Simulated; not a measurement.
The system is KMgF3.

```
CELL_PARAMETERS angstrom
3.98590 0.00000 0.00000
0.00000 3.98590 0.00000
0.00000 0.00000 3.98590
ATOMIC_POSITIONS crystal
K 0.50000 0.50000 0.50000
Mg 0.00000 0.00000 0.00000
F 0.00000 0.00000 0.50000
F 0.00000 0.50000 0.00000
F 0.50000 0.00000 0.00000
```

Program: an electronic-structure code. Alike in all runs: task band structure; potentials or basis all-electron LAPW, scalar-relativistic; no spin polarisation; cell as given; k mesh 7 × 7 × 7; smearing fermi-dirac 0.05 eV; basis error allowed 0.002 eV/atom.

Question: Order these runs on this cell by their pressure, lowest first.
A. level PBE; cutoff (eV) 334
B. level LDA; cutoff (eV) 333
C. level r2SCAN; cutoff (eV) 334

Answer: B (-4.4 GPa), C (-0.4 GPa), A (3.8 GPa).

Not every run made on this cell is shown here.

Timing: 3 timed runs behind this (inputs of 5 atoms) took 8.1 to 16 s of wall time each, on 4 threads of Intel Xeon Platinum 8259CL (Skylake/Cascade Lake). The hosts were shared, so the times are rough. The program was a development build.
